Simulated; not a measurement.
GeSe, 2 atoms in the cell. The structure is cubic, space group Fm-3m (No. 225). Conventional cell: a = 5.617 Å, b = 5.617 Å, c = 5.617 Å, α = 90.00°, β = 90.00°, γ = 90.00°. Around Se (site symmetry m-3m) lie 6 Ge at 2.81 Å. Ge (site symmetry m-3m) is surrounded by 6 Se at 2.81 Å. Measurements of this composition are mostly on another form, of space group No. 62.

```yaml
Program: an electronic-structure code
Task: dielectric tensor
Functional: PBE
Potentials_or_basis: all-electron PAW datasets made for the crystal
Cutoff: 290 eV (chosen from the basis error)
k_mesh: 8 × 8 × 8
Occupations: fixed
Spin: no spin polarisation
```

Potentials or basis: all-electron PAW datasets made for the crystal.

Launch:

```bash
$ dft run input.yaml --threads 1 --pin off --max-ram 3072MiB --backend cpu --events-out ev --progress --plain --runs-dir out
```

Hardware: 1 thread of Arm Neoverse V1, with other jobs on the host.

Q: How long does it take, and how much memory?

A: Wall time 48 s on 1 thread of Arm Neoverse V1 (shared host), peak memory 0.75 GiB. Counts: scf iterations 10, plane waves 531, k points 59, bands 14.
